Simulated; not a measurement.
# AlAu: frozen-core PAW against all-electron methods

```yaml
crystal:
  lattice:
    - [3.22394, 0.00000, 0.00000]
    - [0.00000, 3.22394, 0.00000]
    - [0.00000, 0.00000, 3.22394]
  atoms:
    - { symbol: Al, position: [0.00000, 0.00000, 0.00000] }
    - { symbol: Au, position: [0.50000, 0.50000, 0.50000] }
```

Atom numbers follow the list: Al1, Au2.

Structure from Materials Project entry mp-10871 (possibly hypothetical), not relaxed further.

Spin–orbit coupling is left out, though it moves levels of the heavy atoms by tenths of an eV or more.

Methods: DFT, r2SCAN, PAW with the program's default frozen-core files, scalar-relativistic; DFT, r2SCAN, all-electron LAPW, scalar-relativistic.

For PAW: a Γ-centred 13×13×13 k mesh, Fermi–Dirac smearing of 0.05 eV, cutoff 500 eV, no spin polarisation; the PAW files were made with PBE, and the program remakes their frozen cores for this functional. LAPW targets a basis error of 0.25 meV/atom. The runs share mesh, smearing and spin set-up. Plane-wave (PAW) pressures include the program's estimate of the Pulay term.

Stress and pressure are positive in compression.

Levels count from the Fermi level.

```json
{"quantity": "pressure (GPa)", "PAW": "-4.69", "LAPW": "-4.62"}
{"quantity": "highest filled level at Γ (eV)", "PAW": "-5.020", "LAPW": "-5.021"}
{"quantity": "lowest empty level at Γ (eV)", "PAW": "2.957", "LAPW": "2.956"}
{"quantity": "highest filled level at M (eV)", "PAW": "-1.389", "LAPW": "-1.390"}
{"quantity": "lowest empty level at M (eV)", "PAW": "0.882", "LAPW": "0.887"}
{"quantity": "highest filled level at R (eV)", "PAW": "-0.115", "LAPW": "-0.108"}
{"quantity": "lowest empty level at R (eV)", "PAW": "0.920", "LAPW": "0.921"}
```

PAW's pressure differs from the LAPW value by -0.07 GPa.

Of two timed runs behind this (inputs of 2 atoms), the shorter needed 8.7 s of wall time and the longer 39 s, on one thread (processor not recorded). The program was a development build.
